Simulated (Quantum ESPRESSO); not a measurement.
# GeSe (Fm-3m) in Quantum ESPRESSO: a series of runs

Aim: see how the results for GeSe move with the level of theory and the settings. Levels: PBE, HSE06. Tasks: single point.

Program: Quantum ESPRESSO 7.5. These are calculated values, not measurements. Logs are shortened: lines on timing, memory, paths and dates and some standing lists are left out, and cuts for length are marked.

## Step 1: Starting point

Symmetry: Fm-3m, No. 225, cubic system. Conventional cell: a = 5.617 Å, b = 5.617 Å, c = 5.617 Å, α = 90.00°, β = 90.00°, γ = 90.00°. Se (site symmetry m-3m) is surrounded by 6 Ge at 2.81 Å. Around Ge (site symmetry m-3m) lie 6 Se at 2.81 Å.

Measurements of this composition are mostly on another form, of space group No. 62.

## Step 2: Single point, PBE

File pw.in:

```
&CONTROL
  calculation = 'scf'
  prefix = 'pwscf'
  outdir = './tmp'
  pseudo_dir = './pseudo'
  tprnfor = .true.
  tstress = .true.
  disk_io = 'nowf'
/
&SYSTEM
  ibrav = 0
  nat = 2
  ntyp = 2
  ecutwfc = 70
  nbnd = 16
  occupations = 'smearing'
  smearing = 'fd'
  degauss = 0.00367493
/
&ELECTRONS
  conv_thr = 4d-10
  electron_maxstep = 120
  mixing_beta = 0.5
/
ATOMIC_SPECIES
Se    78.9710 Se_ONCV_PBE-1.2.upf
Ge    72.6300 Ge_ONCV_PBE-1.2.upf
CELL_PARAMETERS angstrom
   0.0000000000    2.8084536552    2.8084536552
   2.8084536552    0.0000000000    2.8084536552
   2.8084536552    2.8084536552    0.0000000000
ATOMIC_POSITIONS crystal
Se     0.5000000000    0.5000000000    0.5000000000
Ge     0.0000000000    0.0000000000    0.0000000000
K_POINTS automatic
6 6 6 0 0 0
```

Potentials or basis: SG15 PBE 1.2.

The run is started by

```sh
OMP_NUM_THREADS=1 mpirun -n 4 pw.x -nk 4 -in pw.in > pw.out
```

pw.out:

```text
This program is part of the open-source Quantum ESPRESSO suite
     for quantum simulation of materials; please cite
[... 6 lines left out ...]
     using ibrav=0 with symmetry is DISCOURAGED, use correct ibrav instead

     K-points division:     npool     =       4
     Subspace diagonalization in iterative solution of the eigenvalue problem:
     a serial algorithm will be used

     G-vector sticks info
     --------------------
     sticks:   dense  smooth     PW     G-vecs:    dense   smooth      PW
     Sum        1069    1069    313                23505    23505    3839

     Using Slab Decomposition

     bravais-lattice index     =            0
     lattice parameter (alat)  =       7.5055  a.u.
     unit-cell volume          =     298.9705 (a.u.)^3
     number of atoms/cell      =            2
     number of atomic types    =            2
     number of electrons       =        20.00
     number of Kohn-Sham states=           16
     kinetic-energy cutoff     =      70.0000  Ry
     charge density cutoff     =     280.0000  Ry
     scf convergence threshold =      4.0E-10
     mixing beta               =       0.5000
     number of iterations used =            8  plain     mixing
     Exchange-correlation= PBE
                           (   1   4   3   4   0   0   0)

     celldm(1)=   7.505526  celldm(2)=   0.000000  celldm(3)=   0.000000
     celldm(4)=   0.000000  celldm(5)=   0.000000  celldm(6)=   0.000000

     crystal axes: (cart. coord. in units of alat)
               a(1) = (   0.000000   0.707107   0.707107 )
               a(2) = (   0.707107   0.000000   0.707107 )
               a(3) = (   0.707107   0.707107   0.000000 )

     reciprocal axes: (cart. coord. in units 2 pi/alat)
               b(1) = ( -0.707107  0.707107  0.707107 )
               b(2) = (  0.707107 -0.707107  0.707107 )
               b(3) = (  0.707107  0.707107 -0.707107 )

     PseudoPot. # 1 for Se read from file:
     Se_ONCV_PBE-1.2.upf
     Pseudo is Norm-conserving, Zval =  6.0
     Generated using ONCVPSP code by D. R. Hamann
     Using radial grid of  602 points,  6 beta functions with:
                l(1) =   0
                l(2) =   0
                l(3) =   1
                l(4) =   1
                l(5) =   2
                l(6) =   2

     PseudoPot. # 2 for Ge read from file:
     Ge_ONCV_PBE-1.2.upf
     Pseudo is Norm-conserving, Zval = 14.0
     Generated using ONCVPSP code by D. R. Hamann
     Using radial grid of  602 points,  6 beta functions with:
                l(1) =   0
                l(2) =   0
                l(3) =   1
                l(4) =   1
                l(5) =   2
                l(6) =   2

     atomic species   valence    mass     pseudopotential
     Se                6.00    78.97100     Se( 1.00)
     Ge               14.00    72.63000     Ge( 1.00)

     48 Sym. Ops., with inversion, found

   Cartesian axes

     site n.     atom                  positions (alat units)
         1        Se     tau(   1) = (   0.7071068   0.7071068   0.7071068  )
         2        Ge     tau(   2) = (   0.0000000   0.0000000   0.0000000  )

     number of k points=    16  Fermi-Dirac smearing, width (Ry)=  0.0037
                       cart. coord. in units 2pi/alat
        k(    1) = (   0.0000000   0.0000000   0.0000000), wk =   0.0092593
        k(    2) = (   0.1178511   0.1178511  -0.1178511), wk =   0.0740741
        k(    3) = (   0.2357023   0.2357023  -0.2357023), wk =   0.0740741
        k(    4) = (  -0.3535534  -0.3535534   0.3535534), wk =   0.0370370
        k(    5) = (   0.2357023   0.0000000  -0.0000000), wk =   0.0555556
        k(    6) = (   0.3535534   0.1178511  -0.1178511), wk =   0.2222222
[... 8 lines left out ...]
        k(   15) = (  -0.1178511  -0.3535534   0.5892557), wk =   0.2222222
        k(   16) = (  -0.7071068   0.2357023   0.0000000), wk =   0.1111111

     Dense  grid:    23505 G-vectors     FFT dimensions: (  40,  40,  40)

     Initial potential from superposition of free atoms

     starting charge      19.9282, renormalised to      20.0000
     Starting wfcs are random

     Self-consistent Calculation

     iteration #  1     ecut=    70.00 Ry     beta= 0.50
     Davidson diagonalization with overlap
     ethr =  1.00E-02,  avg # of iterations =  9.5

     Threshold (ethr) on eigenvalues was too large:
     Diagonalizing with lowered threshold

     Davidson diagonalization with overlap
     ethr =  2.09E-04,  avg # of iterations =  4.3

     total energy              =    -160.50554373 Ry
     estimated scf accuracy    <       0.03656200 Ry

     iteration #  2     ecut=    70.00 Ry     beta= 0.50
     Davidson diagonalization with overlap
     ethr =  1.83E-04,  avg # of iterations =  2.0

     total energy              =    -160.51547858 Ry
     estimated scf accuracy    <       0.00333901 Ry

     iteration #  3     ecut=    70.00 Ry     beta= 0.50
     Davidson diagonalization with overlap
     ethr =  1.67E-05,  avg # of iterations =  2.7

     total energy              =    -160.51613303 Ry
     estimated scf accuracy    <       0.00037689 Ry

     iteration #  4     ecut=    70.00 Ry     beta= 0.50
     Davidson diagonalization with overlap
     ethr =  1.88E-06,  avg # of iterations =  4.2

     total energy              =    -160.51616488 Ry
     estimated scf accuracy    <       0.00001861 Ry

     iteration #  5     ecut=    70.00 Ry     beta= 0.50
     Davidson diagonalization with overlap
     ethr =  9.30E-08,  avg # of iterations =  2.4

     total energy              =    -160.51616803 Ry
     estimated scf accuracy    <       0.00000051 Ry

     iteration #  6     ecut=    70.00 Ry     beta= 0.50
     Davidson diagonalization with overlap
     ethr =  2.53E-09,  avg # of iterations =  3.1

     total energy              =    -160.51616822 Ry
     estimated scf accuracy    <       0.00000003 Ry

     iteration #  7     ecut=    70.00 Ry     beta= 0.50
     Davidson diagonalization with overlap
     ethr =  1.31E-10,  avg # of iterations =  2.1

     total energy              =    -160.51616822 Ry
     estimated scf accuracy    <          1.4E-09 Ry

     iteration #  8     ecut=    70.00 Ry     beta= 0.50
     Davidson diagonalization with overlap
     ethr =  6.80E-12,  avg # of iterations =  3.1

     End of self-consistent calculation

          k = 0.0000 0.0000 0.0000 (  2891 PWs)   bands (ev):

   -15.5374 -15.5374 -15.5374 -15.5359 -15.5359  -5.2544   4.1724   7.3522
     7.3522   7.3522  13.7534  13.7534  13.7534  15.6589  15.6589  15.6589

          k = 0.1179 0.1179-0.1179 (  2941 PWs)   bands (ev):

   -15.5372 -15.5372 -15.5371 -15.5356 -15.5356  -4.9839   2.9837   7.3714
     7.3714   8.0869  12.5157  12.5157  12.5709  15.7633  16.3867  16.3867

          k = 0.2357 0.2357-0.2357 (  2929 PWs)   bands (ev):

   -15.5386 -15.5386 -15.5366 -15.5332 -15.5332  -4.2869   1.1078   7.4810
     7.4810   8.9523  10.9465  10.9537  10.9537  17.0464  18.3760  18.3760

          k =-0.3536-0.3536 0.3536 (  2938 PWs)   bands (ev):

   -15.5394 -15.5394 -15.5364 -15.5319 -15.5319  -3.7800   0.1447   7.5919
     7.5919   9.6945   9.8349  10.2991  10.2991  19.0652  20.5419  21.1703

          k = 0.2357 0.0000-0.0000 (  2922 PWs)   bands (ev):

   -15.5380 -15.5379 -15.5357 -15.5357 -15.5351  -4.8969   2.9844   6.7701
     6.7701   8.7929  10.8862  13.9083  13.9083  14.3256  17.4737  17.4737

          k = 0.3536 0.1179-0.1179 (  2950 PWs)   bands (ev):

   -15.5399 -15.5377 -15.5363 -15.5341 -15.5328  -4.3463   1.7414   6.5123
     6.5698   7.7984  11.4909  13.0286  13.1591  14.6426  19.0917  19.4170

          k =-0.2357-0.4714 0.4714 (  2965 PWs)   bands (ev):

   -15.5407 -15.5377 -15.5361 -15.5332 -15.5317  -3.7186   0.5360   5.9506
     6.7646   7.7749  11.5418  11.6522  12.9264  16.5740  19.9875  21.2714

          k =-0.1179-0.3536 0.3536 (  2956 PWs)   bands (ev):

   -15.5396 -15.5382 -15.5358 -15.5332 -15.5329  -3.8834   0.7578   5.5751
     7.4361   8.7042  10.7132  10.7440  13.6584  17.2557  18.3681  19.8263

          k = 0.0000-0.2357 0.2357 (  2950 PWs)   bands (ev):

   -15.5378 -15.5375 -15.5368 -15.5355 -15.5336  -4.5687   1.9925   6.1129
     7.8320   9.2075  10.6710  10.9247  13.9027  16.0099  16.6592  19.0112

          k = 0.4714 0.0000-0.0000 (  2950 PWs)   bands (ev):

   -15.5430 -15.5393 -15.5336 -15.5322 -15.5322  -4.0230   2.0260   5.5697
     5.8664   5.8664  12.9596  13.8873  14.7101  14.7101  19.6222  20.8951

          k =-0.1179-0.5893 0.5893 (  2951 PWs)   bands (ev):

   -15.5441 -15.5386 -15.5342 -15.5317 -15.5311  -3.5627   1.5198   4.1397
     5.8323   6.2018  13.3115  13.9424  14.4102  15.4739  21.0765  21.8050

          k =-0.0000-0.4714 0.4714 (  2970 PWs)   bands (ev):

   -15.5422 -15.5360 -15.5357 -15.5333 -15.5321  -3.4769   0.9159   4.0984
     6.4347   7.2063  12.2758  12.5609  15.4304  16.2326  18.7909  19.6431

          k =-0.7071 0.0000 0.0000 (  2954 PWs)   bands (ev):

   -15.5461 -15.5400 -15.5328 -15.5304 -15.5304  -3.4655   2.3240   3.2743
     5.4943   5.4943  12.4803  15.3005  15.3005  16.6124  20.5529  22.8768

          k =-0.2357-0.4714 0.7071 (  2966 PWs)   bands (ev):

   -15.5414 -15.5372 -15.5362 -15.5326 -15.5323  -3.8133   1.2232   5.1374
     5.7439   7.9630  11.4221  13.3510  14.1958  15.5514  19.9526  20.4327

          k =-0.1179-0.3536 0.5893 (  2972 PWs)   bands (ev):

   -15.5419 -15.5367 -15.5349 -15.5345 -15.5313  -3.4765   0.8942   4.7239
     5.0288   8.6525  10.5773  14.2203  14.7180  16.8739  17.1400  22.4479

          k =-0.7071 0.2357 0.0000 (  2954 PWs)   bands (ev):

   -15.5438 -15.5376 -15.5346 -15.5329 -15.5304  -3.3893   1.5087   3.6888
     4.7453   7.5674  12.1719  14.0187  15.8690  15.9631  18.8052  21.9216

     the Fermi energy is     9.7647 ev

!    total energy              =    -160.51616822 Ry
     estimated scf accuracy    <          2.9E-10 Ry
     smearing contrib. (-TS)   =      -0.00013531 Ry
     internal energy E=F+TS    =    -160.51603291 Ry

     The total energy is F=E-TS. E is the sum of the following terms:
     one-electron contribution =     -62.12672631 Ry
     hartree contribution      =      40.57928034 Ry
     xc contribution           =     -21.50917429 Ry
     ewald contribution        =    -117.45941265 Ry

     convergence has been achieved in   8 iterations

     Forces acting on atoms (cartesian axes, Ry/au):

     atom    1 type  1   force =     0.00000000    0.00000000   -0.00000000
     atom    2 type  2   force =     0.00000000    0.00000000    0.00000000

     Total force =     0.000000     Total SCF correction =     0.000000

     Computing stress (Cartesian axis) and pressure

          total   stress  (Ry/bohr**3)                   (kbar)     P=       13.53
   0.00009197   0.00000000   0.00000000           13.53        0.00        0.00
   0.00000000   0.00009197   0.00000000            0.00       13.53        0.00
   0.00000000   0.00000000   0.00009197            0.00        0.00       13.53

=------------------------------------------------------------------------------=
   JOB DONE.
=------------------------------------------------------------------------------=
```

It took 3.5 s on 4 MPI ranks of Arm Neoverse V2, shared host; peak memory 0.24 GiB.

What came out:

| Item | Value |
| --- | --- |
| Free energy | -2183.9337 eV |
| Pressure | 1.4 GPa |
| Band gap on the k mesh | 0.14 eV, direct |

Levels at points of the mesh, in eV from the valence-band top:
```csv
k point,band 7,band 8,band 9,band 10,band 11,band 12,band 13,band 14
"(0.00, 0.00, 0.00)",-5.52,-2.34,-2.34,-2.34,4.06,4.06,4.06,5.96
"(0.00, 0.00, -0.50)",-9.55,-2.10,-2.10,0.00,0.14,0.60,0.60,9.37
"(0.00, -0.50, -0.50)",-7.37,-6.42,-4.20,-4.20,2.79,5.61,5.61,6.92
```

A k mesh can miss the band edges.

(Part 1 of 2 ends here.)
